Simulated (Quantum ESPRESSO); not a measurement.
# Si (P6/mmm) in Quantum ESPRESSO: further runs

Runs on Si. Level: LDA. Tasks: phonons, phonons and electron-phonon coupling.

Program: Quantum ESPRESSO 7.5. These are calculated values, not measurements. Logs are shortened: lines on timing, memory, paths and dates and some standing lists are left out, and cuts for length are marked.

### 1 The structure

Symmetry: P6/mmm, No. 191, hexagonal system. Conventional cell: a = 2.621 Å, b = 2.621 Å, c = 2.466 Å, α = 90.00°, β = 90.00°, γ = 120.00°. Around Si (site symmetry 6/mmm) lie 8 Si at 2.47 to 2.62 Å.

This isn't the form of Si at room conditions, which is diamond.

### 2 Phonons, LDA

pw.in

```
&CONTROL
  calculation = 'scf'
  prefix = 'pwscf'
  outdir = './tmp'
  pseudo_dir = './pseudo'
  tprnfor = .true.
  tstress = .true.
  disk_io = 'low'
/
&SYSTEM
  ibrav = 0
  celldm(1) = 8
  nat = 1
  ntyp = 1
  ecutwfc = 45
  ecutrho = 360
  nbnd = 7
  occupations = 'smearing'
  smearing = 'mv'
  degauss = 0.01469973
/
&ELECTRONS
  conv_thr = 2d-10
  electron_maxstep = 120
  mixing_beta = 0.5
/
ATOMIC_SPECIES
Si    28.0850 si_lda_v1.uspp.F.UPF
CELL_PARAMETERS alat
  0.6190135272521   0.0000000000000   0.0000000000000
 -0.3095067636379   0.5360814398846   0.0000000000000
  0.0000000000000   0.0000000000000   0.5825917904211
ATOMIC_POSITIONS crystal
Si     0.0000000000    0.0000000000    0.0000000000
K_POINTS automatic
12 12 11 0 0 0
```

relax.in

```
&CONTROL
  calculation = 'vc-relax'
  prefix = 'pwscf'
  outdir = './tmp'
  pseudo_dir = './pseudo'
  tprnfor = .true.
  tstress = .true.
  disk_io = 'low'
  nstep = 40
  forc_conv_thr = 0.0001
  etot_conv_thr = 1d-06
/
&SYSTEM
  ibrav = 0
  celldm(1) = 8
  nat = 1
  ntyp = 1
  ecutwfc = 45
  ecutrho = 360
  nbnd = 7
  occupations = 'smearing'
  smearing = 'mv'
  degauss = 0.01469973
/
&ELECTRONS
  conv_thr = 2d-10
  electron_maxstep = 120
  mixing_beta = 0.5
/
&IONS
  ion_dynamics = 'bfgs'
/
&CELL
  cell_dynamics = 'bfgs'
  press = 0
  press_conv_thr = 0.2
/
ATOMIC_SPECIES
Si    28.0850 si_lda_v1.uspp.F.UPF
CELL_PARAMETERS alat
  0.6190135272510   0.0000000000068   0.0000000000000
 -0.3095067636314   0.5360814398822   0.0000000000000
  0.0000000000000   0.0000000000000   0.5825917904211
ATOMIC_POSITIONS crystal
Si     0.0000000000    0.0000000000    0.0000000000
K_POINTS automatic
12 12 11 0 0 0
```

scf2.in

```
&CONTROL
  calculation = 'scf'
  prefix = 'pwscf'
  outdir = './tmp'
  pseudo_dir = './pseudo'
  tprnfor = .true.
  tstress = .true.
  disk_io = 'low'
/
&SYSTEM
  ibrav = 0
  celldm(1) = 8
  nat = 1
  ntyp = 1
  ecutwfc = 45
  ecutrho = 360
  nbnd = 7
  occupations = 'smearing'
  smearing = 'mv'
  degauss = 0.01469973
/
&ELECTRONS
  conv_thr = 1d-13
  electron_maxstep = 120
  mixing_beta = 0.5
  startingpot = 'file'
  startingwfc = 'file'
/
ATOMIC_SPECIES
Si    28.0850 si_lda_v1.uspp.F.UPF
CELL_PARAMETERS alat
  0.6145509195674  -0.0000000000000   0.0000000000000
 -0.3072754597837   0.5322167082645   0.0000000000000
  0.0000000000000   0.0000000000000   0.5848371783091
ATOMIC_POSITIONS crystal
Si     0.0000000000    0.0000000000    0.0000000000
K_POINTS automatic
12 12 11 0 0 0
```

ph.in

```
phonons of Si
&INPUTPH
  prefix = 'pwscf'
  outdir = './tmp'
  tr2_ph = 1d-18
  fildyn = 'dyn'
  niter_ph = 90
  alpha_mix(1) = 0.4
/
0.8136022323 0.4697334678 0.8549388078
```

Potentials or basis: GBRV 1.5 LDA.

Started as:

```console
$ OMP_NUM_THREADS=1 pw.x -in pw.in > pw.out
$ OMP_NUM_THREADS=1 pw.x -in relax.in > relax.out
$ OMP_NUM_THREADS=1 pw.x -in scf2.in > scf2.out
$ OMP_NUM_THREADS=1 ph.x -in ph.in > ph.out
```

pw.out:

```text
This program is part of the open-source Quantum ESPRESSO suite
     for quantum simulation of materials; please cite
[... 9 lines left out ...]
     --------------------
     sticks:   dense  smooth     PW     G-vecs:    dense   smooth      PW
     Sum         595     301    109                11351     4039     767

     Using Slab Decomposition

     bravais-lattice index     =            0
     lattice parameter (alat)  =       8.0000  a.u.
     unit-cell volume          =      98.9841 (a.u.)^3
     number of atoms/cell      =            1
     number of atomic types    =            1
     number of electrons       =         4.00
     number of Kohn-Sham states=            7
     kinetic-energy cutoff     =      45.0000  Ry
     charge density cutoff     =     360.0000  Ry
     scf convergence threshold =      2.0E-10
     mixing beta               =       0.5000
     number of iterations used =            8  plain     mixing
     Exchange-correlation= SLA  PZ   NOGX NOGC
                           (   1   1   0   0   0   0   0)

     celldm(1)=   8.000000  celldm(2)=   0.000000  celldm(3)=   0.000000
     celldm(4)=   0.000000  celldm(5)=   0.000000  celldm(6)=   0.000000

     crystal axes: (cart. coord. in units of alat)
               a(1) = (   0.619014   0.000000   0.000000 )
               a(2) = (  -0.309507   0.536081   0.000000 )
               a(3) = (   0.000000   0.000000   0.582592 )

     reciprocal axes: (cart. coord. in units 2 pi/alat)
               b(1) = (  1.615474  0.932694 -0.000000 )
               b(2) = (  0.000000  1.865388  0.000000 )
               b(3) = (  0.000000 -0.000000  1.716468 )

     PseudoPot. # 1 for Si read from file:
     si_lda_v1.uspp.F.UPF
     Pseudo is Ultrasoft + core correction, Zval =  4.0
     Generated by new atomic code, or converted to UPF format
     Using radial grid of  899 points,  6 beta functions with:
                l(1) =   0
                l(2) =   0
                l(3) =   1
                l(4) =   1
                l(5) =   2
                l(6) =   2
     Q(r) pseudized with  8 coefficients,  rinner =    0.900   0.900   0.900
                                                       0.900   0.900

     atomic species   valence    mass     pseudopotential
     Si                4.00    28.08500     Si( 1.00)

     24 Sym. Ops., with inversion, found

   Cartesian axes

     site n.     atom                  positions (alat units)
         1        Si     tau(   1) = (   0.0000000   0.0000000   0.0000000  )

     number of k points=   114  Marzari-Vanderbilt smearing, width (Ry)=  0.0147

     Number of k-points >= 100: set verbosity='high' to print them.

     Dense  grid:    11351 G-vectors     FFT dimensions: (  30,  30,  30)

     Smooth grid:     4039 G-vectors     FFT dimensions: (  24,  24,  20)

     Initial potential from superposition of free atoms

     starting charge       3.9994, renormalised to       4.0000
     Starting wfcs are    4 randomized atomic wfcs +    3 random wfcs

     Self-consistent Calculation

     iteration #  1     ecut=    45.00 Ry     beta= 0.50
     Davidson diagonalization with overlap
     ethr =  1.00E-02,  avg # of iterations =  5.7

     Threshold (ethr) on eigenvalues was too large:
     Diagonalizing with lowered threshold

     Davidson diagonalization with overlap
     ethr =  1.18E-04,  avg # of iterations =  2.4

     total energy              =      -9.61435373 Ry
     estimated scf accuracy    <       0.00468137 Ry

     iteration #  2     ecut=    45.00 Ry     beta= 0.50
     Davidson diagonalization with overlap
     ethr =  1.17E-04,  avg # of iterations =  1.0

     total energy              =      -9.61427424 Ry
     estimated scf accuracy    <       0.00103967 Ry

     iteration #  3     ecut=    45.00 Ry     beta= 0.50
     Davidson diagonalization with overlap
     ethr =  2.60E-05,  avg # of iterations =  1.2

     total energy              =      -9.61430893 Ry
     estimated scf accuracy    <       0.00000875 Ry

     iteration #  4     ecut=    45.00 Ry     beta= 0.50
     Davidson diagonalization with overlap
     ethr =  2.19E-07,  avg # of iterations =  3.8

     total energy              =      -9.61432527 Ry
     estimated scf accuracy    <       0.00000004 Ry

     iteration #  5     ecut=    45.00 Ry     beta= 0.50
     Davidson diagonalization with overlap
     ethr =  1.08E-09,  avg # of iterations =  2.5

     total energy              =      -9.61432534 Ry
     estimated scf accuracy    <          3.1E-09 Ry

     iteration #  6     ecut=    45.00 Ry     beta= 0.50
     Davidson diagonalization with overlap
     ethr =  7.82E-11,  avg # of iterations =  1.8

     End of self-consistent calculation

     Number of k-points >= 100: set verbosity='high' to print the bands.

     the Fermi energy is     9.9615 ev

!    total energy              =      -9.61432534 Ry
     estimated scf accuracy    <          3.1E-11 Ry
     smearing contrib. (-TS)   =       0.00002246 Ry
     internal energy E=F+TS    =      -9.61434780 Ry

     The total energy is F=E-TS. E is the sum of the following terms:
     one-electron contribution =       4.56142628 Ry
     hartree contribution      =       0.08598081 Ry
     xc contribution           =      -4.36760496 Ry
     ewald contribution        =      -9.89414993 Ry

     convergence has been achieved in   6 iterations

     Forces acting on atoms (cartesian axes, Ry/au):

     atom    1 type  1   force =     0.00000000    0.00000000    0.00000000

     Total force =     0.000000     Total SCF correction =     0.000000

     Computing stress (Cartesian axis) and pressure

          total   stress  (Ry/bohr**3)                   (kbar)     P=      -10.97
  -0.00014847  -0.00000000   0.00000000          -21.84       -0.00        0.00
  -0.00000000  -0.00014847   0.00000000           -0.00      -21.84        0.00
   0.00000000   0.00000000   0.00007322            0.00        0.00       10.77

=------------------------------------------------------------------------------=
   JOB DONE.
=------------------------------------------------------------------------------=
```

relax.out:

```text
This program is part of the open-source Quantum ESPRESSO suite
     for quantum simulation of materials; please cite
[... 9 lines left out ...]
     --------------------
     sticks:   dense  smooth     PW     G-vecs:    dense   smooth      PW
     Sum         595     301    109                11351     4039     767
[... 706 lines left out ...]
  -0.00000001  -0.00000000   0.00000000           -0.00       -0.00        0.00
  -0.00000000  -0.00000001   0.00000000           -0.00       -0.00        0.00
   0.00000000   0.00000000   0.00000003            0.00        0.00        0.00

=------------------------------------------------------------------------------=
   JOB DONE.
=------------------------------------------------------------------------------=
```

Wall time 78 s (1 thread of Arm Neoverse V1, shared host); peak memory 0.09 GiB.

What came out:

- Free energy: -130.8112 eV
- Relaxed volume: 14.51 Å³/atom
- Relaxed cell: a = 2.602 Å, b = 2.602 Å, c = 2.476 Å, α = 90.00°, β = 90.00°, γ = 120.00°
- Space group after relaxing (to 0.05 Å): P6/mmm (No. 191)
- Pressure after relaxing: 0.0 GPa
- Band gap on the k mesh: none (metal or under the smearing width)
- Highest phonon frequency at the q point run: 259 cm⁻¹
- Most unstable mode: 63i cm⁻¹

Step by step:
```csv
step,energy change (eV),largest force (eV/Å),pressure (GPa),volume (Å³)
1,0.0000,0.0000,-1.10,14.67
2,-0.0012,0.0000,-0.53,14.59
3,-0.0016,0.0000,0.04,14.51
4,-0.0016,0.0000,0.01,14.51
5,-0.0016,0.0000,0.00,14.51
```

Final structure:
```yaml
crystal:
  lattice:
    - [2.60165, 0.00000, 0.00000]
    - [-1.30083, 2.25310, 0.00000]
    - [0.00000, 0.00000, 2.47586]
  atoms:
    - { symbol: Si, position: [0.00000, 0.00000, 0.00000] }
```

Levels at points of the mesh, in eV from the Fermi level:
| k point | band 1 | band 2 | band 3 | band 4 | band 5 |
| --- | --- | --- | --- | --- | --- |
| (0.00, 0.00, 0.00) | -14.15 | 7.48 | 7.71 | 10.59 | 10.59 |
| (0.00, -0.50, 0.00) | -7.53 | -6.79 | 5.33 | 6.69 | 12.63 |

Phonon frequencies in cm⁻¹ (negative: imaginary):
| q point | frequencies |
| --- | --- |
| (0.500, 0.000, 0.500) | -63 133 259 |

Phonon modes at q = (0.500, 0.000, 0.500) in reciprocal lattice units:
```
mode  symmetry  cm⁻¹
   1      B_2u   -63
   2      B_3u   133
   3      B_1u   259
```

Caveat: the mesh is thin for the phonons of a metal; some modes are imaginary; the q point doesn't lie on the k mesh, which can shift a metal's frequencies strongly unless the mesh is converged.

### 3 Phonons, LDA

pw.in is that of step 2.

relax.in is that of step 2.

scf2.in is that of step 2.

Changes to ph.in since step 2:

```diff
@@ -9,2 +9,2 @@
 /
-0.8136022323 0.4697334678 0.8549388078
+0.8136022323 0.4697334678 0.0000000000
```

Potentials or basis: GBRV 1.5 LDA.

Started as:

```console
$ OMP_NUM_THREADS=1 pw.x -in pw.in > pw.out
$ OMP_NUM_THREADS=1 pw.x -in relax.in > relax.out
$ OMP_NUM_THREADS=1 pw.x -in scf2.in > scf2.out
$ OMP_NUM_THREADS=1 ph.x -in ph.in > ph.out
```

pw.out:

```text
This program is part of the open-source Quantum ESPRESSO suite
     for quantum simulation of materials; please cite
[... 9 lines left out ...]
     --------------------
     sticks:   dense  smooth     PW     G-vecs:    dense   smooth      PW
     Sum         595     301    109                11351     4039     767

     Using Slab Decomposition

     bravais-lattice index     =            0
     lattice parameter (alat)  =       8.0000  a.u.
     unit-cell volume          =      98.9841 (a.u.)^3
     number of atoms/cell      =            1
     number of atomic types    =            1
     number of electrons       =         4.00
     number of Kohn-Sham states=            7
     kinetic-energy cutoff     =      45.0000  Ry
     charge density cutoff     =     360.0000  Ry
     scf convergence threshold =      2.0E-10
     mixing beta               =       0.5000
     number of iterations used =            8  plain     mixing
     Exchange-correlation= SLA  PZ   NOGX NOGC
                           (   1   1   0   0   0   0   0)

     celldm(1)=   8.000000  celldm(2)=   0.000000  celldm(3)=   0.000000
     celldm(4)=   0.000000  celldm(5)=   0.000000  celldm(6)=   0.000000

     crystal axes: (cart. coord. in units of alat)
               a(1) = (   0.619014   0.000000   0.000000 )
               a(2) = (  -0.309507   0.536081   0.000000 )
               a(3) = (   0.000000   0.000000   0.582592 )

     reciprocal axes: (cart. coord. in units 2 pi/alat)
               b(1) = (  1.615474  0.932694 -0.000000 )
               b(2) = (  0.000000  1.865388  0.000000 )
               b(3) = (  0.000000 -0.000000  1.716468 )

     PseudoPot. # 1 for Si read from file:
     si_lda_v1.uspp.F.UPF
     Pseudo is Ultrasoft + core correction, Zval =  4.0
     Generated by new atomic code, or converted to UPF format
     Using radial grid of  899 points,  6 beta functions with:
                l(1) =   0
                l(2) =   0
                l(3) =   1
                l(4) =   1
                l(5) =   2
                l(6) =   2
     Q(r) pseudized with  8 coefficients,  rinner =    0.900   0.900   0.900
                                                       0.900   0.900

     atomic species   valence    mass     pseudopotential
     Si                4.00    28.08500     Si( 1.00)

     24 Sym. Ops., with inversion, found

   Cartesian axes

     site n.     atom                  positions (alat units)
         1        Si     tau(   1) = (   0.0000000   0.0000000   0.0000000  )

     number of k points=   114  Marzari-Vanderbilt smearing, width (Ry)=  0.0147

     Number of k-points >= 100: set verbosity='high' to print them.

     Dense  grid:    11351 G-vectors     FFT dimensions: (  30,  30,  30)

     Smooth grid:     4039 G-vectors     FFT dimensions: (  24,  24,  20)

     Initial potential from superposition of free atoms

     starting charge       3.9994, renormalised to       4.0000
     Starting wfcs are    4 randomized atomic wfcs +    3 random wfcs

     Self-consistent Calculation

     iteration #  1     ecut=    45.00 Ry     beta= 0.50
     Davidson diagonalization with overlap
     ethr =  1.00E-02,  avg # of iterations =  5.7

     Threshold (ethr) on eigenvalues was too large:
     Diagonalizing with lowered threshold

     Davidson diagonalization with overlap
     ethr =  1.18E-04,  avg # of iterations =  2.4

     total energy              =      -9.61435373 Ry
     estimated scf accuracy    <       0.00468137 Ry

     iteration #  2     ecut=    45.00 Ry     beta= 0.50
     Davidson diagonalization with overlap
     ethr =  1.17E-04,  avg # of iterations =  1.0

     total energy              =      -9.61427424 Ry
     estimated scf accuracy    <       0.00103967 Ry

     iteration #  3     ecut=    45.00 Ry     beta= 0.50
     Davidson diagonalization with overlap
     ethr =  2.60E-05,  avg # of iterations =  1.2

     total energy              =      -9.61430893 Ry
     estimated scf accuracy    <       0.00000875 Ry

     iteration #  4     ecut=    45.00 Ry     beta= 0.50
     Davidson diagonalization with overlap
     ethr =  2.19E-07,  avg # of iterations =  3.8

     total energy              =      -9.61432527 Ry
     estimated scf accuracy    <       0.00000004 Ry

     iteration #  5     ecut=    45.00 Ry     beta= 0.50
     Davidson diagonalization with overlap
     ethr =  1.08E-09,  avg # of iterations =  2.5

     total energy              =      -9.61432534 Ry
     estimated scf accuracy    <          3.1E-09 Ry

     iteration #  6     ecut=    45.00 Ry     beta= 0.50
     Davidson diagonalization with overlap
     ethr =  7.82E-11,  avg # of iterations =  1.8

     End of self-consistent calculation

     Number of k-points >= 100: set verbosity='high' to print the bands.

     the Fermi energy is     9.9615 ev

!    total energy              =      -9.61432534 Ry
     estimated scf accuracy    <          3.1E-11 Ry
     smearing contrib. (-TS)   =       0.00002246 Ry
     internal energy E=F+TS    =      -9.61434780 Ry

     The total energy is F=E-TS. E is the sum of the following terms:
     one-electron contribution =       4.56142628 Ry
     hartree contribution      =       0.08598081 Ry
     xc contribution           =      -4.36760496 Ry
     ewald contribution        =      -9.89414993 Ry

     convergence has been achieved in   6 iterations

     Forces acting on atoms (cartesian axes, Ry/au):

     atom    1 type  1   force =     0.00000000    0.00000000    0.00000000

     Total force =     0.000000     Total SCF correction =     0.000000

     Computing stress (Cartesian axis) and pressure

          total   stress  (Ry/bohr**3)                   (kbar)     P=      -10.97
  -0.00014847  -0.00000000   0.00000000          -21.84       -0.00        0.00
  -0.00000000  -0.00014847   0.00000000           -0.00      -21.84        0.00
   0.00000000   0.00000000   0.00007322            0.00        0.00       10.77

=------------------------------------------------------------------------------=
   JOB DONE.
=------------------------------------------------------------------------------=
```

relax.out:

```text
This program is part of the open-source Quantum ESPRESSO suite
     for quantum simulation of materials; please cite
[... 9 lines left out ...]
     --------------------
     sticks:   dense  smooth     PW     G-vecs:    dense   smooth      PW
     Sum         595     301    109                11351     4039     767
[... 706 lines left out ...]
  -0.00000001  -0.00000000   0.00000000           -0.00       -0.00        0.00
  -0.00000000  -0.00000001   0.00000000           -0.00       -0.00        0.00
   0.00000000   0.00000000   0.00000003            0.00        0.00        0.00

=------------------------------------------------------------------------------=
   JOB DONE.
=------------------------------------------------------------------------------=
```

scf2.out:

```text
This program is part of the open-source Quantum ESPRESSO suite
     for quantum simulation of materials; please cite
[... 9 lines left out ...]
     --------------------
     sticks:   dense  smooth     PW     G-vecs:    dense   smooth      PW
     Sum         595     301     97                11339     4015     743
[... 107 lines left out ...]
  -0.00000001  -0.00000000  -0.00000000           -0.00       -0.00       -0.00
   0.00000000  -0.00000001  -0.00000000            0.00       -0.00       -0.00
   0.00000000   0.00000000   0.00000004            0.00        0.00        0.01

=------------------------------------------------------------------------------=
   JOB DONE.
=------------------------------------------------------------------------------=
```

Wall time 80 s (1 thread of Arm Neoverse V1, shared host); peak memory 0.09 GiB.

Results:

```yaml
Free_energy: -130.8112 eV
Relaxed_volume: 14.51 Å³/atom
Relaxed_cell: a = 2.602 Å, b = 2.602 Å, c = 2.476 Å, α = 90.00°, β = 90.00°, γ = 120.00°
Space_group_after_relaxing_to_0.05_Å: P6/mmm (No. 191)
Pressure_after_relaxing: 0.0 GPa
Band_gap_on_the_k_mesh: none (metal or under the smearing width)
Highest_phonon_frequency_at_the_q_point_run: 330 cm⁻¹
```

Step by step:
| step | energy change (eV) | largest force (eV/Å) | pressure (GPa) | volume (Å³) |
| --- | --- | --- | --- | --- |
| 1 | 0.0000 | 0.0000 | -1.10 | 14.67 |
| 2 | -0.0012 | 0.0000 | -0.53 | 14.59 |
| 3 | -0.0016 | 0.0000 | 0.04 | 14.51 |
| 4 | -0.0016 | 0.0000 | 0.01 | 14.51 |
| 5 | -0.0016 | 0.0000 | 0.00 | 14.51 |

Final structure:
```xyz
1
Lattice="2.6017 0.0000 0.0000 -1.3008 2.2531 0.0000 0.0000 0.0000 2.4759" Properties=species:S:1:pos:R:3 pbc="T T T"
Si    0.0000    0.0000    0.0000
```

Phonon frequencies in cm⁻¹ (negative: imaginary):
```
              q point  frequencies
(0.500, 0.000, 0.000)  141 146 330
```

Phonon modes at q = (0.500, 0.000, 0.000) in reciprocal lattice units:
| mode | symmetry | cm⁻¹ |
| --- | --- | --- |
| 1 | B_2u | 141 |
| 2 | B_1u | 146 |
| 3 | B_3u | 330 |

Caveat: the mesh is thin for the phonons of a metal.

(Continued in part 2 of 2.)
